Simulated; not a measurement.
**Li2O: the effect of functional**

Crystal: Li2O.

```
CELL_PARAMETERS angstrom
0.00000 2.27935 2.27935
2.27935 0.00000 2.27935
2.27935 2.27935 0.00000
ATOMIC_POSITIONS crystal
O 0.00000 0.00000 0.00000
Li 0.25000 0.25000 0.25000
Li 0.75000 0.75000 0.75000
```

The cell comes from a database or a generator and needn't be the stable form of this composition.

The cell isn't the ideal one: volume scaled by 0.94.

Alike in all runs:

```yaml
Program: an electronic-structure code
Task: single point
Potentials_or_basis: all-electron LAPW, scalar-relativistic
Basis_error_allowed: 0.002 eV/atom
k_mesh: 10 × 10 × 10
Occupations: fermi-dirac, width 0.05 eV
Spin: no spin polarisation
```

| functional | cutoff | gap on the mesh (eV) | pressure (GPa) |
| --- | --- | --- | --- |
| LDA | 264 eV (chosen from the basis error) | ? | ? |
| PBEsol | 264 eV (chosen from the basis error) | 4.90 | 1.1 |
| r2SCAN | 265 eV (chosen from the basis error) | 5.79 | 0.8 |

**Question.** What does the run with functional LDA give?

**Answer.** gap on the mesh 4.88 eV; pressure -3.6 GPa.

A k mesh can miss the band edges.

Wall time of the runs with 3 atoms in the input: LDA single point, 2.3 s; PBEsol single point, 2.3 s; r2SCAN single point, 2.9 s. They ran on 2 threads of Arm Neoverse V1. This isn't a like-for-like benchmark. The hosts were shared, so the times are rough. The program was a development build.
